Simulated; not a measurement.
Here is a calculation.

input.yaml

```yaml
crystal:
  lattice:
    - [3.9924001523, 0.0, 0.0]
    - [-1.9962000762, 3.457519954, 0.0]
    - [0.0, 0.0, 7.03236271]
  atoms:
    - { symbol: Hf, position: [0.0, 0.0, 0.0] }
    - { symbol: Te, position: [0.6666666667, 0.3333333333, 0.75269935] }
    - { symbol: Te, position: [0.3333333333, 0.6666666667, 0.24730065] }
hamiltonian:
  xc: pbe
  pseudopotentials: { kind: paw_fr }
magnetization:
  noncollinear: true
  spin_orbit: true
kpoints:
  mp_grid: { grid: [8, 8, 4] }
  band_path:
    path:
      - [[0.0, 0.0, 0.0], [0.5, 0.0, 0.0], [0.3333333333, 0.3333333333, 0.0], [0.0, 0.0, 0.0], [0.0, 0.0, 0.5], [0.5, 0.0, 0.5], [0.3333333333, 0.3333333333, 0.5], [0.0, 0.0, 0.5]]
      - [[0.5, 0.0, 0.5], [0.5, 0.0, 0.0]]
      - [[0.3333333333, 0.3333333333, 0.0], [0.3333333333, 0.3333333333, 0.5]]
    npoints: 14
scf:
  occupations: { method: fermi_dirac, width: 0.05 }
  n_extra_bands: 7
output:
  forces: true
  stress: true
  eigenvalues: true
  fatbands: false
```

Potentials or basis: built-in PAW.

Run with:

```sh
$ dft run input.yaml --threads 2 --pin off --max-ram 5120MiB --backend cpu --events-out ev --progress --plain --runs-dir out
```

(1) What does it give for the band gap on the k mesh?

(2) Predict the largest force.

(3) Estimate the pressure.

Answers

(1) none (metal or under the smearing width).

(2) 0.214 eV/Å.

(3) 0.7 GPa.

Caveat: this functional lacks dispersion, which binds the layers, so the pressure and a relaxed spacing across them are unreliable.

Timing: the PBE band structure with spin-orbit coupling behind this (3 atoms in its input) took 1.8 min on 2 threads of Arm Neoverse V1, with a peak memory of 1 GiB. The host was shared with other jobs. The program was a development build.
